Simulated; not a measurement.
Input deck for the program, then the block of the output on the nuclei.

The start is an entry of the Crystallography Open Database (COD).

```yaml
crystal:
  lattice:
    - [4.15, 0.0, 0.0]
    - [-2.075, 3.5940054257, 0.0]
    - [0.0, 0.0, 6.737]
  atoms:
    - { symbol: Cd, position: [0.3333333333, 0.6666666667, 0.0] }
    - { symbol: Cd, position: [0.6666666667, 0.3333333333, 0.5] }
    - { symbol: S, position: [0.3333333333, 0.6666666667, 0.375] }
    - { symbol: S, position: [0.6666666667, 0.3333333333, 0.875] }
kpoints:
  mp_grid: { grid: [8, 8, 4] }
scf:
  occupations: { method: fermi_dirac, width: 0.02 }
hamiltonian:
  xc: pbe
  pseudopotentials: { kind: paw }
output:
  forces: true
  stress: true
  populations: true
  efg: { quadrupole_moments_barn: { S: -0.0694 }, contact_densities: true }
relax:
  f_tol: 0.02
  max_steps: 60
```

```sh
dft run input.yaml --threads 1 --pin off --max-ram 3072MiB --backend cpu --events-out ev --progress --plain --runs-dir out
```

The run relaxes the ions first, and the block belongs to the relaxed positions.

Of the output, the block on the nuclei alone is shown; the set-up, the SCF iterations, energies, forces and stress are cut. One atom of each set with nearly equal values is shown.

```
--- PAW observables at the nuclei: V_zz in 10²¹ V/m², potentials from the cell's mean, atoms counted from 1 ---
  atom   1  Cd V_zz =    +0.287024   η = 0.0000   by run symmetry: allowed
            electrostatic potential = -7703.995934 V   contact ρ = 1035901.242705 e/Å³
  atom   3  S  V_zz =    -0.070673   η = 0.0000   by run symmetry: allowed   C_q = +0.1186 MHz
            electrostatic potential = -1633.476611 V   contact ρ = 19766.507469 e/Å³
```

The relaxation (3 steps) took 20 s of wall time (20 s of CPU time) and 0.41 GiB at its peak, on 1 thread of Arm Neoverse V1 (aarch64; 8 cores open to the job, memory cap 3.0 GiB, no GPU), a shared host with a load of 0.5 a core.

Without spin–orbit coupling (the program notes it for Cd) the gradients can shift by some per cent, and by up to a factor of two, as the program warns.
